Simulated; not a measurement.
**ZnCdSe2: the cell at several levels of theory**

One table from this session's results is given with a row withheld; the runs are named, their logs left out.

The runs shown are made with an electronic-structure code. PAW datasets, plane waves, zero pressure. Calculated at 0 K for a non-magnetic cell.

## The structure to begin with

Space group P-4m2 (No. 115), tetragonal; conventional cell a = 4.150 Å, c = 5.962 Å, 25.68 Å³ an atom. Zn has 4 Se at 2.47 Å; Cd has 4 Se at 2.64 Å; Se has 2 Zn at 2.47 Å and 2 Cd at 2.64 Å.

Structure file:

```
CELL_PARAMETERS angstrom
4.15045 0.00000 0.00000
0.00000 4.15045 0.00000
0.00000 0.00000 5.96197
ATOMIC_POSITIONS crystal
Zn 0.50000 0.50000 0.50000
Cd 0.00000 0.00000 0.00000
Se 0.00000 0.50000 0.72608
Se 0.50000 0.00000 0.27392
```

The first run:

Contents of input.yaml:

```yaml
crystal:
  lattice:
    - [4.15045226, 0.0, 0.0]
    - [0.0, 4.15045226, 0.0]
    - [0.0, 0.0, 5.96197231]
  atoms:
    - { symbol: Zn, position: [0.5, 0.5, 0.5] }
    - { symbol: Cd, position: [0.0, 0.0, 0.0] }
    - { symbol: Se, position: [0.0, 0.5, 0.72607741] }
    - { symbol: Se, position: [0.5, 0.0, 0.27392259] }
kpoints:
  mp_grid: { grid: [6, 6, 4] }
hamiltonian:
  xc: pbe
scf:
  occupations: { method: fermi_dirac, width: 0.02 }
relax:
  f_tol: 0.005
  cell: {}
```

Started as:

```console
$ dft run input.yaml --threads 2 --pin off --max-ram 2211MiB --backend cpu --events-out ev --progress --plain --runs-dir out
```

Among the steps run: Relaxing with PBE; Relaxing with r2SCAN; Relaxation with PBEsol; Relaxing with LDA; HSE06: cell and atoms.

One table of the session follows, with a row left open; its other results are not shown here.

| level | a (Å) | c (Å) | volume (Å³/atom) |
| --- | --- | --- | --- |
| PBE | ? | ? | ? |
| r2SCAN | 4.150 | 5.957 | 25.646 |
| PBEsol | 4.124 | 5.905 | 25.104 |
| LDA | 4.074 | 5.834 | 24.211 |
| HSE06 | 4.183 | 5.939 | 25.984 |

Q: Estimate the row for PBE from the others.

As computed: a (Å): 4.198; c (Å): 6.016; volume (Å³/atom): 26.503. In the column «a (Å)» it is the highest.

From the start to the first minimum the volume moved by +3.2 %. LDA gives the smallest cell and PBE the largest; they differ by 9.5 % in volume, a mean of 3.1 % in length. The meshes differ: PBE 6×6×4, r2SCAN 6×6×4, PBEsol 6×6×4, LDA 6×6×4, HSE06 4×4×4.

Wall times with 4 atoms in the input: PBE relaxation, 13 s; PBEsol relaxation, 15 s; LDA relaxation, 17 s; r2SCAN relaxation, 26 s; HSE06 relaxation, 2.8 min. They ran on 2 threads of Intel Xeon 6975P-C (Granite Rapids). The times give a sense of scale, and aren't a controlled comparison. The hosts were shared with other jobs. The program was a development build.
